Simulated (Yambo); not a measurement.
AlAs in Yambo: convergence with bands in self energy

The system is AlAs.

```xyz
2
Lattice="0.0000 2.8304 2.8304 2.8304 0.0000 2.8304 2.8304 2.8304 0.0000" Properties=species:S:1:pos:R:3 pbc="T T T"
As    4.2456    4.2456    4.2456
Al    0.0000    0.0000    0.0000
```

```yaml
Program: Yambo 5.3.0
Task: G0W0 quasiparticle levels
Functional: PBEsol
Potentials_or_basis: PseudoDojo 0.4 FR PBEsol standard
Cutoff: 1143 eV
Density_cutoff: 4572 eV
k_mesh: 4 × 4 × 4
Occupations: fixed
Spin: non-collinear spin, zero start, spin-orbit coupling
k_mesh_of_the_self-consistent_run: 8 × 8 × 8
Random_integration_of_the_Coulomb_term: yes
Direction_of_the_field_or_of_q_to_0: x + y + z
Broadening: 0.1 eV
States_corrected: Γ and the k points of the band edges
Frequency_dependence_of_W: plasmon pole
Terminator_of_the_band_sum_in_the_self-energy: none
Quasiparticle_equation: linearised (Newton)
Imaginary_frequency_of_the_plasmon-pole_fit: 27.2114 eV
Bands_in_the_response: 318
Bands_in_the_self-energy: 58
Cutoff_of_the_response_matrix: 5 Ry
Cutoff_of_exchange_and_Vxc: 84 Ry
Bands_corrected_first_last: "[17, 20]"
```

These are the settings of the first run; the series varies bands in self energy, with any setting tied to it.

The values tried are 58, 98, 178, 318, loosest first. From which on does the quasiparticle gap at the points computed stay within 0.05 eV of the tightest run that finished?

From 178 on.

| bands in self energy | quasiparticle gap at the points computed (eV) |
| --- | --- |
| 58 | 2.121 |
| 98 | 2.217 |
| 178 | 2.265 |
| 318 | 2.280 |

The tightest run that finished is the yardstick and may itself not be fully converged.

Caveat, for the tightest run too: the k mesh is coarse (spacing up to 0.48 Å⁻¹), so the values aren't converged; the potentials hold a filled d shell without the s and p states of that shell, which can shift GW gaps by tenths of an eV, either way; this version prints the column dSc/dw multiplied by 27.2.

Run times: 4 timed runs behind this (inputs of 2 atoms) needed 29 s to 16 min of wall time each, on one thread of Intel Xeon 6975P-C (Granite Rapids). The hosts were shared with other jobs, which can slow a run. The ground-state runs before Yambo's aren't counted.
